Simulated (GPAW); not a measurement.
Runs of GPAW 26.7.0 on ZnS (Wurtzite-2H). The structure is hexagonal, space group P6_3mc (No. 186). Conventional cell: a = 3.811 Å, b = 3.811 Å, c = 6.234 Å, α = 90.00°, β = 90.00°, γ = 120.00°. Zn (site symmetry 3m) is surrounded by 4 S at 2.31 to 2.40 Å. S (site symmetry 3m) is surrounded by 4 Zn at 2.31 to 2.40 Å. 

| task | level | potentials or basis | cell | eigensolver | band path | band points | optimizer | fmax | gap on the mesh (eV) | pressure (GPa) | relaxed volume (Å³/atom) | largest force (eV/Å) |
| --- | --- | --- | --- | --- | --- | --- | --- | --- | --- | --- | --- | --- |
| band structure | BLYP | PAW data sets generated in the run's folder for this functional, pw | as given | davidson | GMKGALHA,LM,KH | 80 | - | - | 2.23 | (a) | - | 0.33 |
| relaxation of cell and atoms | AM05 | PAW data sets generated in the run's folder for this functional, pw | relaxed | - | - | - | LBFGS | 0.01 eV/Å | 2.24 | 0.0 | 19.39 | 0.01 |
| band structure | mBEEF | GPAW PAW data sets (gpaw-data 1.2.1), pw | as given | - | GMKGALHA,LM,KH | 100 | - | - | 3.08 | 1.6 | - | 0.33 |
| relaxation of cell and atoms | SCAN+D3(BJ) | GPAW PAW data sets (gpaw-data 1.2.1), pw | relaxed | - | - | - | LBFGS | 0.02 eV/Å | 2.81 | 0.0 | (c) | 0.02 |
| band structure | r4SCAN | GPAW PAW data sets (gpaw-data 1.2.1), pw | as given | - | GMKGALHA,LM,KH | 80 | - | - | 2.75 | (b) | - | 0.33 |

Alike in all rows: no spin polarisation; k mesh 6 × 6 × 3; cutoff (eV) 600; smearing fermi-dirac 0.05 eV.

Fill in the values left out.

(a) 5.6; (b) -0.9; (c) 19.18.

Caveats: the PAW data sets were made with another functional, which shifts forces and pressure a little (some runs); the real-space grid changes only in steps as the cell moves (some runs).

Runs at the PBE level aren't shown here.

Wall time of the runs with 4 atoms in the input: BLYP band structure, 3.2 min; AM05 cell relaxation, 4.9 min; r4SCAN band structure, 8.1 min; mBEEF band structure, 10 min; SCAN+D3(BJ) cell relaxation, 22 min. They ran on one thread of Arm Neoverse V1. This isn't a like-for-like benchmark. The hosts were shared, so the times are rough.
